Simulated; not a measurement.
Geometry optimisation: input, command and trajectory.

```yaml
crystal:
  lattice:
    - [4.3889257897, 0.0, 0.0]
    - [-2.1944628949, 3.8009212292, 0.0]
    - [0.0, 0.0, 7.6878263177]
  atoms:
    - { symbol: Ge, position: [0.0, 0.0, 0.0] }
    - { symbol: I, position: [0.3333333333, 0.6666666667, 0.2239483729] }
    - { symbol: I, position: [0.6666666667, 0.3333333333, 0.7760516271] }
basis:
  ecutwfc: 420
kpoints:
  mp_grid: { grid: [9, 9, 4] }
hamiltonian:
  xc: pbe
scf:
  occupations: { method: gaussian, width: 0.02 }
output:
  forces: true
  stress: true
  eigenvalues: true
relax:
  adjacent_minimum: "off"
  f_tol: 0.008
  max_steps: 40
  cell: { stress_tol: 0.015, fix: [a, b, gamma] }
```

```bash
dft run input.yaml --threads 1 --pin off --max-ram 1331MiB --backend cpu --events-out ev --progress --plain --runs-dir out
```

Computed with DFT PBE, scalar-relativistic, plane waves, PAW.

Of 7 frames 6 are shown, positions in Å and forces in eV/Å; the SCF threshold varies from step to step. Steps run on the plane waves of an earlier cell, with a Pulay correction in the pressure. The basis is chosen afresh for the last frame, the zero of the energies, and at times for earlier ones too; energy and pressure step there, also at an unchanged geometry.

```xyz
3
Lattice="4.3889 0.0000 0.0000 -2.1945 3.8009 0.0000 0.0000 0.0000 7.6878" Properties=species:S:1:pos:R:3:forces:R:3 pbc="T T T" step=1 free_energy_over_end_meV_per_atom=0.40 pressure_GPa=-0.67
Ge    0.0000    0.0000    0.0000    0.0000    0.0000    0.0000
I     0.0000    2.5339    1.7217    0.0000    0.0000   -0.0665
I     2.1945    1.2670    5.9661    0.0000    0.0000    0.0665
3
Lattice="4.3889 0.0000 0.0000 -2.1945 3.8009 0.0000 0.0000 0.0000 7.6843" Properties=species:S:1:pos:R:3:forces:R:3 pbc="T T T" step=2 free_energy_over_end_meV_per_atom=0.05 pressure_GPa=-0.41
Ge    0.0000    0.0000    0.0000    0.0000    0.0000    0.0000
I     0.0000    2.5339    1.6986    0.0000    0.0000    0.0224
I     2.1945    1.2670    5.9857    0.0000    0.0000   -0.0224
3
Lattice="4.3889 0.0000 0.0000 -2.1945 3.8009 0.0000 0.0000 0.0000 7.6825" Properties=species:S:1:pos:R:3:forces:R:3 pbc="T T T" step=3 free_energy_over_end_meV_per_atom=0.01 pressure_GPa=-0.47
Ge    0.0000    0.0000    0.0000    0.0000    0.0000    0.0000
I     0.0000    2.5339    1.7044    0.0000    0.0000   -0.0002
I     2.1945    1.2670    5.9781    0.0000    0.0000    0.0002
3
Lattice="4.3889 0.0000 0.0000 -2.1945 3.8009 0.0000 0.0000 0.0000 7.6801" Properties=species:S:1:pos:R:3:forces:R:3 pbc="T T T" step=4 free_energy_over_end_meV_per_atom=0.00 pressure_GPa=-0.47
Ge    0.0000    0.0000    0.0000    0.0000    0.0000    0.0000
I     0.0000    2.5339    1.7043    0.0000    0.0000   -0.0001
I     2.1945    1.2670    5.9757    0.0000    0.0000    0.0001
3
Lattice="4.3889 0.0000 0.0000 -2.1945 3.8009 0.0000 0.0000 0.0000 7.6316" Properties=species:S:1:pos:R:3:forces:R:3 pbc="T T T" step=5 free_energy_over_end_meV_per_atom=-0.03 pressure_GPa=-0.47
Ge    0.0000    0.0000    0.0000    0.0000    0.0000    0.0000
I     0.0000    2.5339    1.7040    0.0000    0.0000    0.0001
I     2.1945    1.2670    5.9276    0.0000    0.0000   -0.0001
3
Lattice="4.3889 0.0000 0.0000 -2.1945 3.8009 0.0000 0.0000 0.0000 7.6370" Properties=species:S:1:pos:R:3:forces:R:3 pbc="T T T" step=7 free_energy_over_end_meV_per_atom=0.00 pressure_GPa=-0.47
Ge    0.0000    0.0000    0.0000    0.0000    0.0000    0.0000
I     0.0000    2.5339    1.7041    0.0000    0.0000    0.0000
I     2.1945    1.2670    5.9329    0.0000    0.0000    0.0000
```

The cell holds layers, and where no dispersion correction was added their binding is poorly described.

Cost: the PBE cell relaxation behind this (3 atoms in its input) needed 95 s (wall time) on one thread (processor not recorded). The program was a development build.
